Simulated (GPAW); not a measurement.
Runs of GPAW 26.7.0 on PtS2. Symmetry: P-3m1, No. 164, trigonal system. The conventional cell has a = 3.543 Å, b = 3.543 Å, c = 5.039 Å, α = 90.00°, β = 90.00°, γ = 120.00°. Pt (site symmetry -3m) is surrounded by 6 S at 2.34 Å. S (site symmetry 3m) has 3 Pt at 2.34 Å as nearest neighbours. 

```csv
task,level,potentials or basis,cell,k mesh,optimizer,fmax,max steps,gap on the mesh (eV),pressure (GPa),relaxed volume (Å³/atom),largest force (eV/Å)
single point,PBE,"GPAW PAW data sets (gpaw-data 1.2.1), pw",as given,9 × 9 × 5,-,-,-,(a),11.7,-,(c)
relaxation of cell and atoms,RPBE+D3(BJ),"the program's PAW data sets (release 1.2.1) made for this functional, pw",relaxed,6 × 6 × 4,BFGS,0.05 eV/Å,40,none,0.0,14.11,0.03
relaxation of cell and atoms,PBE+D3,"GPAW PAW data sets (gpaw-data 1.2.1), pw",relaxed,6 × 6 × 4,FIRE,0.02 eV/Å,60,none,0.0,17.29,-
relaxation of cell and atoms,PBE,"GPAW PAW data sets (gpaw-data 1.2.1), pw",relaxed,6 × 6 × 4,BFGS,0.05 eV/Å,60,1.67,0.3,22.82,0.03
relaxation of cell and atoms,BP86,"PAW data sets generated in the run's folder for this functional, pw",relaxed,6 × 6 × 4,BFGS,0.02 eV/Å,60,(b),0.1,24.30,0.01
```

Alike in all rows: no spin polarisation; cutoff (eV) 600; smearing fermi-dirac 0.05 eV.

Fill in the values left out.

(a) 0.99; (b) 1.78; (c) 1.29.

Caveats: the real-space grid changes only in steps as the cell moves (some runs); spin-orbit coupling is left out, which moves the levels of the heavy elements (some runs); the volume moved by over 15 % at a fixed basis, so the end points are rough (some runs); pairwise dispersion overbinds metals, which lowers pressure and volume (some runs); an odd mesh through Γ misses points on the zone boundary, where band edges often lie (some runs); forces of over 1 eV/Å show positions far from the minimum, so gaps and moduli don't describe the material at rest (some runs); the volume moved by -23 % from the deposited cell, more than functionals usually miss (some runs).

A k mesh can miss the band edges, and the runs leave out spin-orbit coupling on Pt.

A gap of «none» marks a metal or a gap under the smearing width.

Not every run made on this cell is shown here.

Wall times with 3 atoms in the input: PBE single point, 43 s; RPBE+D3(BJ) cell relaxation, 2.7 min; BP86 cell relaxation, 5.3 min; PBE cell relaxation, 5.5 min; PBE+D3 cell relaxation, 13 min. They ran on one thread of Arm Neoverse V2. The times give a sense of scale, and aren't a controlled comparison. The hosts were shared with other jobs, which can slow a run.
